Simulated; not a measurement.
Input and command of a plane-wave DFT calculation:

```yaml
crystal:
  lattice:
    - [4.2074731333, 0.0, 0.0]
    - [-2.1037365666, 3.6437786192, 0.0091094465]
    - [0.0, 0.01725529, 6.9021160024]
  atoms:
    - { symbol: In, position: [0.6666666667, 0.3333333333, 0.500100013] }
    - { symbol: In, position: [0.3333333333, 0.6666666667, 0.000100013] }
    - { symbol: P, position: [0.6666666667, 0.3333333333, 0.874900987] }
    - { symbol: P, position: [0.3333333333, 0.6666666667, 0.374900987] }
basis:
  ecutwfc: 420
kpoints:
  mp_grid: { grid: [9, 9, 6] }
hamiltonian:
  xc: pbe
scf:
  occupations: { method: gaussian, width: 0.05 }
output:
  forces: true
  stress: true
  eigenvalues: true
```

```bash
dft run input.yaml --threads 1 --pin off --max-ram 2560MiB --backend cpu --events-out ev --progress --plain --runs-dir out
```

Processor: Arm Neoverse V2, 1 thread, on a host shared with other jobs.

Problem. Estimate time, memory and problem size.

Solution. About 27 s on 1 thread of Arm Neoverse V2, on a shared host, peak memory 0.51 GiB. It solves 22 bands at 140 k points (the mesh reduced by the symmetry that the task leaves, which can be less than the crystal's) with about 2055 plane waves, in 6 SCF iterations.
